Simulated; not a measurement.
## Ag under changes of volume

One of the cells (17.806 Å³/atom); the others are scaled copies at fixed shape and fractional positions:

```xyz
2
Lattice="2.9300 0.0000 0.0000 -1.4650 2.5375 0.0000 0.0000 0.0000 4.7900" Properties=species:S:1:pos:R:3 pbc="T T T"
Ag    1.4650    0.8458    3.5925
Ag    0.0000    1.6916    1.1975
```

This isn't the form of Ag at room conditions, which is fcc.

```yaml
Program: an electronic-structure code
Functional: r2SCAN
Potentials_or_basis: all-electron LAPW, scalar-relativistic
Cutoff: 233 eV (chosen from the basis error)
Basis_error_allowed: 0.001 eV/atom
k_mesh: 10 × 10 × 6
Occupations: fermi-dirac, width 0.05 eV
Spin: no spin polarisation
```

| volume (Å³/atom) | energy over the lowest point (meV/atom) | pressure (GPa) |
| --- | --- | --- |
| 16.738 | 7.89 | 4.2 |
| 17.094 | 1.34 | 1.7 |
| 17.450 | 0.00 | -0.5 |
| 17.806 | ? | ? |
| 18.162 | 10.35 | -4.0 |
| 18.518 | 20.94 | -5.5 |
| 18.875 | 34.53 | -6.7 |

Task: What does the run at 17.806 Å³/atom give?

Result: Energy over the lowest point 3.20 meV/atom; pressure -2.4 GPa.

Worked out: A Birch-Murnaghan fit of order 3 (a polynomial in V^(-2/3)) to the other rows has its minimum at 17.37 Å³/atom with B0 = V·E''(V) = 103 GPa and B' = 5.8 at fixed shape and positions, which overstates the stiffness. It gives 3.20 meV/atom at 17.806 Å³/atom, against the run's 3.20, and -dE/dV = -2.4 GPa, against -2.4.

Energies are extrapolated to zero smearing.

Run times: 7 timed runs behind this (r2SCAN single point; inputs of 2 atoms) needed 14 to 23 s of wall time each (median 18 s), on one thread of Intel Xeon at 2.7 GHz. Launch command: `dft run input.yaml --threads 1 --pin off --max-ram 3072MiB --backend cpu --events-out ev --progress --plain --runs-dir out`. The hosts were shared, and the program was a development build.
